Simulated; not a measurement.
**SiO2 — O-17 NMR of the central transition**

Cell: an entry of the Crystallography Open Database (COD).

Space group P3_121 (No. 152); a = 4.7750, c = 5.3046 Å, γ = 120.00°.

```csv
site,Wyckoff,site symmetry,x,y,z
Si,3b,.2.,0.4570,0.0000,0.8333
O,6c,1,0.4080,0.2881,0.7300
```

One atom of each set is listed.

All values are calculated (DFT, PBE, plane waves and PAW, scalar-relativistic, 420 eV cutoff, Γ-centred 7×7×6 k-points, Fermi–Dirac smearing 0.02 eV), not measured.

O-17 has I = 5/2 and Q = -25.58 mb (Pyykkö 2018); at 7.05 T its Larmor frequency is ν₀ = 40.7 MHz. Only the quadrupole interaction is simulated: positions count from each site's isotropic chemical shift, and shift anisotropy, dipolar and J coupling are left out.

(1) Simulate the second-order pattern (static powder, Gaussian broadening 0.8 kHz) of site O (2 Si at 1.60–1.61 Å, angle 137°).

## Answers

(1) The calculation gives C_Q = -5.31 MHz and η = 0.28, so ν_Q = 0.796 MHz and the centre of gravity lies at -105 ppm (-4.26 kHz).

```csv
offset (kHz),height
-19.36,0
-18.38,3
-17.40,35
-16.42,49
-15.45,52
-14.47,55
-13.49,59
-12.51,65
-11.53,74
-10.55,94
-9.58,97
-8.60,76
-7.62,67
-6.64,62
-5.66,59
-4.69,57
-3.71,56
-2.73,55
-1.75,54
-0.77,55
0.21,49
1.18,44
2.16,46
3.14,50
4.12,57
5.10,69
6.07,100
7.05,78
8.03,54
9.01,35
9.99,3
10.97,0
```

At O V_zz runs parallel to the line that joins its two neighbours (within 1°).

The calculated pressure of 11 GPa (PBE) comes partly from the unrelaxed atoms: it is 6.4 GPa once they are relaxed in the same cell. The largest force is 0.4 eV/Å, so the atoms aren't at the calculated equilibrium and relaxing them would move these values. The cell is 7 % smaller than that of α-quartz at ambient conditions, so the entry probably stands for a crystal under pressure.

Cost: of two timed runs behind this (inputs of 9 atoms), the shorter took 3.1 s of wall time and the longer 13 s, on 4 threads of Intel Xeon Platinum 8488C (Sapphire Rapids). Launch command: `dft run input.yaml --threads 4 --pin off --max-ram 8192MiB --backend cpu --events-out ev --progress --plain --runs-dir out`. The hosts were shared, so the times are rough. The program was a development build.
